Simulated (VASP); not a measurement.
Input of a VASP 6.6.1 run:

The input INCAR:

```
  PREC = Accurate
  ENCUT = 600
  EDIFF = 1E-7
  ISMEAR = 0
  SIGMA = 0.03
  LREAL = F
  LASPH = T
  NELM = 80
  ALGO = Normal
  ISIF = 3
  LWAVE = F
  LCHARG = F
  METAGGA = R2SCAN
  LMIXTAU = T
  IBRION = 2
  NSW = 90
  EDIFFG = -0.005
```

KPOINTS

```
regular mesh
0
Gamma
  9 9 5
```

File POSCAR:

```
InAs                                    
1.0
    4.3090767399      0.0000000000      0.0000000000
   -2.1545383700      3.7317699236     -0.0000000000
    0.0000000000     -0.0000000000      7.0826743760
  In              As            
     2     2
Direct
     0.6666666699999979    0.3333333300000021    0.5005852112061229
     0.3333333300000021    0.6666666699999979    0.0005852112061229
     0.6666666699999979    0.3333333300000021    0.8749147887938724
     0.3333333300000021    0.6666666699999979    0.3749147887938724
```

Potentials or basis: VASP PAW PBE potentials, release 64 (In_d, As).

Run with:

```sh
$ cat potpaw_PBE.64/In_d/POTCAR potpaw_PBE.64/As/POTCAR > POTCAR
$ mpirun -np 1 vasp_std > vasp.out
```

(1) Estimate the band gap on the k mesh.

(2) Estimate the relaxed cell.

(3) What does it give for the relaxed volume?

Results:

(1) 0.13 eV, direct.

(2) a = 4.311 Å, b = 4.311 Å, c = 7.086 Å, α = 90.00°, β = 90.00°, γ = 120.00°.

(3) 28.51 Å³/atom.

Caveat: the PAW data sets were made with another functional, which shifts forces and pressure a little; spin-orbit coupling is left out, which moves the levels of the heavy elements.

Cost: the r2SCAN cell relaxation behind this (4 atoms in its input) took 5.7 min on one MPI rank of Intel Xeon 6975P-C (Granite Rapids). The host was shared with other jobs.
